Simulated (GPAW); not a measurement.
# AlP: single point with YS-PBE0

AlP:

```xyz
2
Lattice="0.0000 2.7255 2.7255 2.7255 0.0000 2.7255 2.7255 2.7255 0.0000" Properties=species:S:1:pos:R:3 pbc="T T T"
P     1.3627    1.3627    1.3627
Al    0.0000    0.0000    0.0000
```

* Program: GPAW 26.7.0
* Task: single point
* Functional: YS-PBE0
* Potentials or basis: GPAW PAW data sets (gpaw-data 1.2.1)
* Cutoff: 450 eV
* Basis: pw
* k mesh: 4 × 4 × 4
* Occupations: fermi-dirac, width 0.05 eV
* Spin: no spin polarisation
* Maxiter: 60

```json
{
  "Band gap on the k mesh": "2.47 eV, indirect (least direct gap 3.98 eV)"
}
```

Levels at points of the mesh, in eV from the valence-band top:
```csv
k point,band 1,band 2,band 3,band 4,band 5
"(0.00, 0.00, 0.00)",-12.69,0.00,0.00,0.00,3.98
"(0.50, 0.50, 0.00)",-10.20,-5.78,-2.26,-2.26,2.47
"(0.50, 0.50, 0.50)",-10.90,-5.99,-0.83,-0.83,3.62
```

Run time: 6 min on 1 thread of Intel(R) Xeon(R) Processor @ 2.70GHz, with other jobs on the host, peak memory 0.2 GiB.

Caveat: the k mesh is coarse (spacing up to 0.50 Å⁻¹), so the values aren't converged, least of all with exact exchange; exact exchange converges slowly with the k mesh, and this mesh is small. A k mesh can miss the band edges.
